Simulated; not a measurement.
# Calculated with an electronic-structure code: SnS2, settings compared

Input:

```yaml
crystal:
  lattice:
    - [3.61819233, 0.0, 0.0]
    - [-1.80909617, 3.13345001, 0.0]
    - [0.0, 0.0, 5.75221987]
  atoms:
    - { symbol: S, position: [0.6667, 0.3333, 0.2513] }
    - { symbol: S, position: [0.3333, 0.6667, 0.7487] }
    - { symbol: Sn, position: [0.0, 0.0, 0.0] }
  symmetry: { tolerance: 0.0003 }
kpoints:
  mp_grid: { grid: [6, 6, 3], shift: [0, 0, 0] }
magnetization:
  spin_polarized: false
scf:
  occupations: { method: fermi_dirac }
hamiltonian:
  pseudopotentials: { kind: paw }
  xc: r2scan
basis:
  ecutwfc: 500
output:
  forces: true
  stress: true
  eigenvalues: true
  write_density: true
  write_potential: true
  elf: true
  volumetric_format: npy
relax:
  max_steps: 40
  cell: {}
```

Launch command:

```bash
dft run input.yaml --threads 1 --pin off --max-ram 2560MiB --backend cpu --events-out ev --progress --plain --runs-dir out
```

Origin of the cell: a database entry, scaled a little.

The smearing width isn't typed, so it takes its default of 0.1 eV.

Output of this run (shortened):

```
SCF iter   1: F=—  HF=-7851.635453 eV  Δρ=6.38e-3  dr2=1.57e-2  dr2_τ=2.00e-2
SCF iter   2: F=—  HF=-7851.669690 eV  Δρ=3.62e-3  dr2=5.47e-3  dr2_τ=6.53e-5
SCF iter   3: F=—  HF=-7851.669380 eV  Δρ=5.21e-4  dr2=1.95e-4  dr2_τ=1.79e-5
SCF iter   4: F=—  HF=-7851.669314 eV  Δρ=1.26e-4  dr2=6.80e-6  dr2_τ=9.18e-7
SCF iter   5: F=—  HF=-7851.669319 eV  Δρ=3.90e-5  dr2=7.29e-7  dr2_τ=1.94e-8
SCF iter   6: F=-7851.669320 eV  HF=-7851.669320 eV  Δρ=7.71e-6  dr2=6.11e-8  dr2_τ=2.07e-9
relax step   1: F+E_penalty+E_count = -7851.669320 eV  Δ(F+E_penalty+E_count) = +0.000e0 eV  max|allowed force component| = 2.754e-1 eV/Å  Δτ_max = 0.0000 Å  P = +4.733 GPa  Ω = 65.215 Å³  (6 […]
relax step   2: F+E_penalty+E_count = -7851.716985 eV  Δ(F+E_penalty+E_count) = -4.766e-2 eV  max|allowed force component| = 1.721e-1 eV/Å  Δτ_max = 0.0900 Å  P = -0.760 GPa  Ω = 72.945 Å³  e […]
relax step   3: F+E_penalty+E_count = -7851.737430 eV  Δ(F+E_penalty+E_count) = -2.045e-2 eV  max|allowed force component| = 1.437e-2 eV/Å  Δτ_max = 0.0210 Å  P = -0.212 GPa  Ω = 71.679 Å³  e […]
relax step   4: F+E_penalty+E_count = -7851.740400 eV  Δ(F+E_penalty+E_count) = -2.970e-3 eV  max|allowed force component| = 6.625e-3 eV/Å  Δτ_max = 0.0120 Å  P = +0.164 GPa  Ω = 71.966 Å³  e […]
relax step   5: F+E_penalty+E_count = -7851.741309 eV  Δ(F+E_penalty+E_count) = -9.095e-4 eV  max|allowed force component| = 3.380e-3 eV/Å  Δτ_max = 0.0138 Å  P = +0.162 GPa  Ω = 72.654 Å³  e […]
relax step   6: F+E_penalty+E_count = -7851.741528 eV  Δ(F+E_penalty+E_count) = -2.187e-4 eV  max|allowed force component| = 1.334e-2 eV/Å  Δτ_max = 0.0077 Å  P = -0.030 GPa  Ω = 73.222 Å³  e […]
relax step   7: F+E_penalty+E_count = -7851.741546 eV  Δ(F+E_penalty+E_count) = -1.825e-5 eV  max|allowed force component| = 1.893e-4 eV/Å  Δτ_max = 0.0031 Å  P = +0.004 GPa  Ω = 73.342 Å³  e […]
relax step   8: F+E_penalty+E_count = -7851.742724 eV  Δ(F+E_penalty+E_count) = -1.178e-3 eV  max|allowed force component| = 5.718e-4 eV/Å  Δτ_max = 0.0000 Å  P = +0.012 GPa  Ω = 73.342 Å³  stress off target by 2.77e-2 GPa […]
SCF 8 converged in 6 iterations: F = -7851.742724 eV  dr2 = 1.53e-12
basis re-selected at this cell: Δ(F+E_penalty+E_count) = -1.178e-3 eV, ΔP = +0.008 GPa vs the last step (what re-selecting the basis moved, of the pressure what is left beyond the Pulay corre […]
SCF converged after 6 iterations
Free energy (F): -7851.742724 eV
Harris-Foulkes:  -7851.742724 eV  (|F-HF|=4.55e-12)
Internal energy: -7851.742683 eV  (E = F + TS)
E sigma→0 (E₀):  -7851.742704 eV
Entropy (-TS):   -0.000041 eV (-0.014 meV/atom)
Fermi energy:    6.119112 eV
--- Per-component energies (eV) ---
  E_band       = -160.194647
  E_kinetic    = 399.454438
  E_local      = -1806.413746  (includes V_loc(G=0)·N_el)
  E_nonlocal   = 26.109444
  E_hartree    = 940.199064
  E_xc         = -555.406888
  E_vxc        = -289.942347  (∫ρ·V_xc dr)
  E_paw        = -5385.435852  (= ΣΔE_a)
  E_vpaw       = -385.003685  (= ΣTr[D̂ρ^β])
  E_aug_tail   = 0.000001  (compensation charges beyond the density's cutoff)
  E_vtau       = 15.203116  (kinetic-family band-sum trace: ∫τ·v_τ [+ j·A + Jᵃ·Aᵃ] dr)
  E_ewald      = -1470.764930
  E_core_change = 0.515786  (= ΣΔE_core)
  E_smearing   = -0.000041  (= −TS)
  Σ components = -7851.742724   (vs F -7851.742724, Δ=0.00e0)
--- Forces (eV/Å), atoms counted from 1 ---
  atom   1  S      0.000000    -0.000000    -0.000572
  atom   2  S     -0.000000     0.000000     0.000572
  atom   3  Sn     0.000000     0.000000     0.000000
  max |Σ_I F_I| component: 1.85e-17 eV/Å
--- Stress (GPa, compression-positive) ---
        0.004241      -0.000000       0.000000
       -0.000000       0.004241       0.000000
        0.000000       0.000000       0.027719
  P = ⅓ Tr σ = 0.0121 GPa (0.121 kbar)
--- Relaxed structure (7 steps of the walk, 7 accepted, 1 SCFs on fresh bases) ---
  F+E_penalty+E_count = -7851.742724 eV   max|allowed force component| = 5.718e-4 eV/Å   (the final SCF, on the basis selected at the relaxed cell)
  cell:  # Å, volume = 73.3415 Å³
    - [3.674731, 2.931e-9, 0.0]
    - [-1.837366, 3.182411, 0.0]
    - [0.0, 0.0, 6.271451]
  atoms:
    - { symbol: S, position: [0.666667, 0.333333, 0.232942] }
    - { symbol: S, position: [0.333333, 0.666667, 0.767058] }
    - { symbol: Sn, position: [0.0, 0.0, -2.010e-19] }
```

The same input was run again with these changes:

1. `kpoints.mp_grid.grid` [6, 6, 3] → [4, 4, 2]; `accuracy` default → low
2. `basis.ecutwfc` 500 → "14.7 Ry"; `basis.xc_grid` default → 1
3. `hamiltonian.xc` r2scan → pbesol; `scf.occupations.width` default → 0.01; `scf.mixing.algorithm` default → msr1; `scf.mixing.beta` default → 0.05
4. `kpoints.mp_grid.grid` [6, 6, 3] → [5, 5, 2]; `relax.f_tol` default → 0.005; `relax.max_displacement` default → 0.3

```tsv
run	end	SCF iterations	volume (Å³/atom)	max force component (eV/Å)	moment (μB)	ΔE(σ→0) (meV/atom)
base	converged	44	24.45	0.001	–	0
1	converged	42	24.23	0.000	–	18.59
2	relaxation steps ran out	208	–	–	–	–
3	converged	47	23.50	0.000	–	–
4	converged	42	24.24	0.001	–	3.05
```

Energies are compared only where functional, datasets, charge and starting cell are the same.

Not properties of the system: run 1 (too coarse or loose: `kpoints.mp_grid.grid` = [4, 4, 2], `accuracy` = low), run 4 (too coarse or loose: `kpoints.mp_grid.grid` = [5, 5, 2]).

Caveats of the base run: the relaxation held the start's symmetry, so the end may be a saddle point.

The base run took 27 s on 1 thread of Arm Neoverse V2, on a shared host, peak memory 0.48 GiB, from the program's own first density.
